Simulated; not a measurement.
# Ba on a Cd site in CdTe

All numbers are calculated (PBEsol, no spin polarisation, no spin-orbit coupling; PAW set soft_2, 420 eV, k-mesh 2×2×2 shifted by half a step), not measured.

The relaxed host crystal (Kohn–Sham gap 0.65 eV):

```cif
data_structure
_symmetry_space_group_name_H-M 'P 1'
_symmetry_Int_Tables_number 1
_cell_length_a 4.5899
_cell_length_b 4.5899
_cell_length_c 4.5899
_cell_angle_alpha 60.000
_cell_angle_beta 60.000
_cell_angle_gamma 60.000
_cell_volume 68.37
loop_
_atom_site_label
_atom_site_type_symbol
_atom_site_fract_x
_atom_site_fract_y
_atom_site_fract_z
_atom_site_occupancy
Cd1 Cd 0.00000 0.00000 0.00000 1
Te1 Te 0.25000 0.25000 0.25000 1
```

Supercell of 32 atoms, rows of the matrix [[1,-3,1],[-3,1,1],[1,1,-3]] times the cell vectors; Ba on a Cd site at (0.000, 0.000, 0.000) in fractions of the cell above. Atoms are relaxed at the host's cell.

Question: How does the lattice relax around the defect, and where do the electrons go?

Answer: Distances from the Ba atom (Å), by shell of the perfect crystal:

```
shell  perfect crystal  relaxed, charge 0
 4 Te             2.81               3.24
```

```csv
charge,gap of the cell on the mesh (eV),carriers
0,2.20,none in the bands
```

On this mesh the host's own supercell has a gap of 2.28 eV.

Formation energy of the neutral defect: -1.44 eV, taking atoms from and to the elements' standard states (no corrections for gases), so it belongs to those chemical potentials alone.

A negative value doesn't mean that the atoms enter by themselves: with the elements as reservoirs, compounds of them would form first.

Caveats: semilocal functionals make gaps too small, which shifts levels too; small supercell, so energies and levels can be off by tenths of an eV; the atoms kept the symmetry of the start, so a distorted state could lie lower.

Time and hardware: 4 of the runs behind this (inputs of 2 to 32 atoms) needed 1.8 s to 1.9 min of wall time each, on 8 threads of Arm Neoverse V2. Among them: PBEsol cell relaxation (2 atoms), 3.5 s; PBEsol single point (32 atoms), 17 s; PBEsol relaxation (32 atoms), 1.9 min. Launch command: `dft run input.yaml --threads 8 --pin off --max-ram 16384MiB --backend cpu --events-out ev --progress --plain --runs-dir out`. This isn't a like-for-like benchmark. The machines were shared with other jobs. The program was a development build.
